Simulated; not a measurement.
Input deck for the program, then the block of the output on the nuclei.

The cell is a computed structure from the Materials Project (it need not be an observed phase), atoms as given.

```yaml
crystal:
  lattice:
    - [8.12680261, 0.0, 0.0]
    - [0.0, 7.59303647, 0.0]
    - [0.0, 0.0, 6.83059454]
  atoms:
    - { symbol: Cs, position: [0.75, 0.5, 0.5005765] }
    - { symbol: Cs, position: [0.25, 0.5, 0.4994235] }
    - { symbol: Sc, position: [0.5, 0.0, 0.5] }
    - { symbol: Sc, position: [0.0, 0.0, 0.5] }
    - { symbol: Sc, position: [0.5, 0.73007733, 0.0] }
    - { symbol: Sc, position: [0.0, 0.26992267, 0.0] }
    - { symbol: Sc, position: [0.5, 0.26992267, 0.0] }
    - { symbol: Sc, position: [0.0, 0.73007733, 0.0] }
    - { symbol: F, position: [0.49868008, 0.5, 0.82808601] }
    - { symbol: F, position: [0.99868008, 0.5, 0.17191399] }
    - { symbol: F, position: [0.50131992, 0.5, 0.17191399] }
    - { symbol: F, position: [0.00131992, 0.5, 0.82808601] }
    - { symbol: F, position: [0.5, 0.0, 0.0] }
    - { symbol: F, position: [0.0, 0.0, 0.0] }
    - { symbol: F, position: [0.0067546, 0.19581575, 0.70007988] }
    - { symbol: F, position: [0.5067546, 0.80418425, 0.29992012] }
    - { symbol: F, position: [0.9932454, 0.19581575, 0.29992012] }
    - { symbol: F, position: [0.4932454, 0.80418425, 0.70007988] }
    - { symbol: F, position: [0.75, 0.27648808, 0.99234593] }
    - { symbol: F, position: [0.25, 0.72351192, 0.00765407] }
    - { symbol: F, position: [0.25, 0.27648808, 0.00765407] }
    - { symbol: F, position: [0.75, 0.72351192, 0.99234593] }
    - { symbol: F, position: [0.75, 0.0, 0.511302] }
    - { symbol: F, position: [0.25, 0.0, 0.488698] }
    - { symbol: F, position: [0.4932454, 0.19581575, 0.70007988] }
    - { symbol: F, position: [0.9932454, 0.80418425, 0.29992012] }
    - { symbol: F, position: [0.5067546, 0.19581575, 0.29992012] }
    - { symbol: F, position: [0.0067546, 0.80418425, 0.70007988] }
kpoints:
  mp_grid: { grid: [3, 3, 4] }
scf:
  occupations: { method: fermi_dirac, width: 0.02 }
hamiltonian:
  xc: pbe
  pseudopotentials: { kind: paw }
output:
  forces: true
  stress: true
  populations: true
  efg:
    quadrupole_moments_barn: { Cs: -0.00343, Sc: -0.22 }
    contact_densities: true
```

```sh
dft run input.yaml --threads 1 --pin off --max-ram 2560MiB --backend cpu --events-out ev --progress --plain --runs-dir out
```

Of the output, the block on the nuclei alone is shown; the set-up, the SCF iterations, energies, forces and stress are cut. One atom of each set with nearly equal values is shown.

```
--- PAW observables at the nuclei: V_zz in 10²¹ V/m², potentials from the cell's mean, atoms counted from 1 ---
  atom   1  Cs V_zz =    +5.531008   η = 0.6893   by run symmetry: allowed   C_q = -0.4587 MHz
            electrostatic potential = -9373.626947 V   contact ρ = 1900598.949493 e/Å³
  atom   3  Sc V_zz =    -1.365333   η = 0.5640   by run symmetry: allowed   C_q = +7.2630 MHz
            electrostatic potential = -2365.050435 V   contact ρ = 48558.683550 e/Å³
  atom   5  Sc V_zz =    -1.564393   η = 0.5039   by run symmetry: allowed   C_q = +8.3219 MHz
            electrostatic potential = -2364.928329 V   contact ρ = 48558.150252 e/Å³
  atom   9  F  V_zz =    +3.563420   η = 0.0347   by run symmetry: allowed
            electrostatic potential = -737.033679 V   contact ρ = 3127.162806 e/Å³
  atom  13  F  V_zz =    +7.938137   η = 0.6149   by run symmetry: allowed
            electrostatic potential = -737.154818 V   contact ρ = 3126.807902 e/Å³
  atom  15  F  V_zz =    +5.730601   η = 0.3060   by run symmetry: allowed
            electrostatic potential = -736.793379 V   contact ρ = 3126.923114 e/Å³
  atom  19  F  V_zz =    +6.026653   η = 0.1741   by run symmetry: allowed
            electrostatic potential = -736.504609 V   contact ρ = 3126.720195 e/Å³
  atom  23  F  V_zz =    +5.908416   η = 0.1074   by run symmetry: allowed
            electrostatic potential = -736.431784 V   contact ρ = 3126.699718 e/Å³
```

Hardware: 1 thread of Intel Xeon Platinum 8488C (Sapphire Rapids) (x86_64; 2 cores open to the job, memory cap 2.5 GiB, no GPU), a shared host with a load of 0.6 a core. Wall time 50 s, CPU time 51 s, peak memory 1.1 GiB.

Without spin–orbit coupling (the program notes it for Cs) the gradients can shift by some per cent, and by up to a factor of two, as the program warns.
